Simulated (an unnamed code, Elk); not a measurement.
# Th by two all-electron programs

```
CELL_PARAMETERS angstrom
-2.05500 2.05500 2.05500
2.05500 -2.05500 2.05500
2.05500 2.05500 -2.05500
ATOMIC_POSITIONS crystal
Th 0.00000 0.00000 0.00000
```

The geometry is COD entry 9008553, unchecked; take it as a test cell.

No spin–orbit coupling, which matters for the heavy atoms here.

Methods: DFT, PBE, all-electron LAPW, scalar-relativistic (unnamed code); DFT, PBE, all-electron APW+lo, Dirac cores, scalar-relativistic bands (Elk 11.2.3 with local patches).

For LAPW: a Γ-centred 14×14×14 k mesh, Fermi–Dirac smearing of 0.03 eV, basis error target 1 meV/atom, no spin polarisation. Elk uses a Γ-centred 10×10×10 k mesh, Fermi–Dirac smearing of 0.0272 eV, R·Kmax = 8 on the mean sphere radius, lmax = 10; local orbitals for empty d or f shells were added to the species files.

Levels are in eV from the Fermi level of each run, named by the unnamed code's filling and matched by band index.

Q: Give the gap or its absence and band levels at some symmetry points as each program finds them.

A: Gap: none: bands cross the Fermi level, a metal.
```csv
quantity,unnamed code,Elk,difference
"third level below zero at H (0.500, -0.500, 0.500)",-17.850,-17.797,+0.053
"highest filled level at H (0.500, -0.500, 0.500)",-2.585,-2.551,+0.034
"lowest empty level at H (0.500, -0.500, 0.500)",1.438,1.538,+0.100
"third level below zero at P (0.250, 0.250, 0.250)",-17.572,-17.521,+0.051
"lowest empty level at P (0.250, 0.250, 0.250)",0.404,0.446,+0.042
"third level below zero at N (0.000, 0.000, 0.500)",-16.584,-16.527,+0.057
"highest filled level at N (0.000, 0.000, 0.500)",-0.715,-0.682,+0.033
"lowest empty level at N (0.000, 0.000, 0.500)",1.142,1.213,+0.071
```

Q: How closely do the listed levels (all under 8 eV) agree, and where least?

A: On average within 55 meV; the largest difference is 100 meV, for the lowest empty level at H (0.500, -0.500, 0.500). Mesh, smearing or basis can differ between the runs, so the differences give a measure of numerical error and don't rank the programs.

Wall-clock times: unnamed code, 6.5 s on one thread (processor not recorded). The unnamed code was a development build.
